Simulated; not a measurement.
Crystal: FePbO3.

```
CELL_PARAMETERS angstrom
3.94754 0.00000 0.00000
0.00000 3.94754 0.00000
0.00000 0.00000 3.94754
ATOMIC_POSITIONS crystal
Pb 0.00000 0.00000 0.00000
Fe 0.50000 0.50000 0.50000
O 0.00000 0.50000 0.50000
O 0.50000 0.00000 0.50000
O 0.50000 0.50000 0.00000
```

Measurements of this composition are mostly on another form, of space group No. 63.

Base run:

* Program: an electronic-structure code
* Functional: PBEsol
* Potentials or basis: built-in PAW
* Cutoff: 420 eV
* Density cutoff: 1680 eV
* k mesh: 7 × 7 × 7
* Occupations: fermi-dirac, width 0.05 eV
* Spin: collinear spin, ferromagnetic start
* Starting moments: [0.0, 3.0, 0.0, 0.0, 0.0] μB

Its results: band gap on the k mesh none (metal or under the smearing width); pressure -12.9 GPa; net moment 3.82 μB per cell; site moments Pb +0.03; Fe +2.92; O +0.18 μB.

**Question.** The run is repeated on the same cell with these changes: functional from PBEsol to LDA. What comes out?

**Answer.** Band gap on the k mesh none (metal or under the smearing width); pressure -18.3 GPa; net moment 3.78 μB per cell; site moments Pb +0.03; Fe +2.84; O +0.19 μB.

LDA binds more tightly than PBEsol, so the same cell stands under less pressure.

Caveats: a cell with one magnetic atom can't hold antiferromagnetic order, which such compounds often take; semilocal functionals often make such compounds metallic where correlation or magnetic order opens a gap, which also shifts bond lengths; the PAW data sets come from PBE, with cores solved anew for the run's functional, which leaves a small shift of forces and pressure.

Not every run made on this cell is shown here.

Wall-clock times with 5 atoms in the input: PBEsol band structure, 13 s; LDA band structure, 14 s. They ran on 2 threads of Arm Neoverse V1. Launch command: `dft run input.yaml --threads 2 --pin off --max-ram 5632MiB --backend cpu --events-out ev --progress --plain --runs-dir out`. The times give a sense of scale, and aren't a controlled comparison. The hosts were shared, so the times are rough. The program was a development build.
